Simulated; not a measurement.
# Structure relaxation of CaSi

All numbers below come from DFT PBE, scalar-relativistic, plane waves, PAW. Cutoff 420 eV, Γ-centred k mesh, Gaussian smearing, no spin polarisation in the final step.

The start is a database structure of CaSi, space group Cmcm (No. 63).

```
Ca Si
1.0
     2.29500   -5.39750    0.00000
     2.29500    5.39750    0.00000
     0.00000    0.00000    3.91000
Ca Si
2 2
Direct
  0.64000 0.36000 0.25000
  0.36000 0.64000 0.75000
  0.93000 0.07000 0.25000
  0.07000 0.93000 0.75000
```

Steps on the 12×12×12 mesh (4 atoms). 3 of 5 steps are shown, and the free energy counts from the last. Trial steps that were taken back and renewals of the plane-wave basis can be among the rows.

```json
{"step": "1", "ΔF (meV/atom)": "2.1", "V (Å³/atom)": "24.22", "P (GPa)": "-1.06", "largest force component (eV/Å)": "0.135"}
{"step": "2", "ΔF (meV/atom)": "0.1", "V (Å³/atom)": "23.75", "P (GPa)": "0.02", "largest force component (eV/Å)": "0.059"}
{"step": "5", "ΔF (meV/atom)": "0.0", "V (Å³/atom)": "23.77", "P (GPa)": "0.00", "largest force component (eV/Å)": "0.001"}
```

A final relaxation ran on a 12×12×12 mesh. The relaxed crystal, Cmcm (No. 63):

```cif
data_structure
_symmetry_space_group_name_H-M 'Cmcm'
_symmetry_Int_Tables_number 63
_cell_length_a 4.5354
_cell_length_b 10.7646
_cell_length_c 3.8948
_cell_angle_alpha 90.000
_cell_angle_beta 90.000
_cell_angle_gamma 90.000
_cell_volume 190.15
loop_
_atom_site_label
_atom_site_type_symbol
_atom_site_symmetry_multiplicity
_atom_site_Wyckoff_symbol
_atom_site_fract_x
_atom_site_fract_y
_atom_site_fract_z
_atom_site_occupancy
Ca1 Ca 4 c 0.00000 0.36069 0.25000 1
Si1 Si 4 c 0.00000 0.06912 0.25000 1
```

For CaSi, the volume per atom is 23.77 Å³ and the density is 2.38 g/cm³. The energy over the elements is -0.54 eV/atom and the gap on the 12×12×12 mesh is 0 eV (a metal).

The zero of energy is the elements' standard structures at the same level; no fitted shifts are applied.

The final run used a 12×12×12 mesh on its 4-atom cell and 0.10 eV smearing. For metals, differences of a few meV/atom aren't resolved.

A structure relaxed within its symmetry needn't be a true minimum.

Cost: 2 runs of about 3.3 core-minutes in all, on Intel Xeon Platinum 8259CL (Skylake/Cascade Lake) (shared hosts).